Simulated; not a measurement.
Theory: DFT PBE, scalar-relativistic, plane waves, PAW. All cells share a 420 eV cutoff and Γ-centred k meshes spaced at most about 0.3 Å⁻¹ (about 0.25 or finer for metals, 2π included). No spin polarisation.

These are static total energies at zero pressure.

Two relaxed structures of Li₃Pb:

A. Space group R-3c (No. 167), trigonal, a = 8.029 Å, c = 8.187 Å. Li is surrounded by 4 Li at 2.73–2.83 Å, 4 Pb at 3.00–3.04 Å and 4 Li at 3.22 Å; Pb has 12 Li at 3.00–3.04 Å.

B. Space group Fm-3m (No. 225), cubic, a = 6.698 Å. Li on a site of symmetry m-3m has 8 Li at 2.90 Å and 6 Pb at 3.35 Å; around Li on a site of symmetry -43m lie 4 Li at 2.90 Å, 4 Pb at 2.90 Å and 6 Li at 3.35 Å; Pb has 8 Li at 2.90 Å and 6 Li at 3.35 Å.

Problem. Which is lower in energy, and by how much?

Solution. B is lower, by 39 meV/atom. A has space group R-3c (No. 167), 19.0 Å³/atom and no gap on its mesh; B has the BiF3 (D0_3) type, space group Fm-3m (No. 225), 18.8 Å³/atom and no gap. Counting all near atoms (those within 1.25 times the shortest distance at each site; a plus sign parts nearer from farther groups), A has Li 12, Pb 12 and B has Li 8+6, Pb 8+6. Origin: A, invented, then shaken at random and relaxed again; B, reached from a cell as deposited in COD, among other starts. Checks on A: no imaginary mode at Γ (other wave vectors untested).

These runs have no spin–orbit coupling, which can matter for Pb.
